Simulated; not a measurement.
Crystal: KI.

```
I K
1.0
     0.00000    3.53277    3.53277
     3.53277    0.00000    3.53277
     3.53277    3.53277    0.00000
I K
1 1
Direct
  0.50000 0.50000 0.50000
  0.00000 0.00000 0.00000
```

Program: an electronic-structure code. Alike in all runs: task band structure; potentials or basis all-electron LAPW, scalar-relativistic; no spin polarisation; cell as given; k mesh 7 × 7 × 7; cutoff (eV) 116; smearing fermi-dirac 0.05 eV; basis error allowed 0.001 eV/atom.

Order these runs on this cell by their band gap on the k mesh, lowest first.
A. level LDA
B. level PBE
C. level r2SCAN

A (3.60 eV), B (3.97 eV), C (4.61 eV).

Caveats: spin-orbit coupling is left out, which moves the levels of the heavy elements.

Run times: 3 timed runs behind this (inputs of 2 atoms) took 7.8 to 10 s of wall time each, on one thread of Arm Neoverse V1. The hosts were shared with other jobs. The program was a development build.
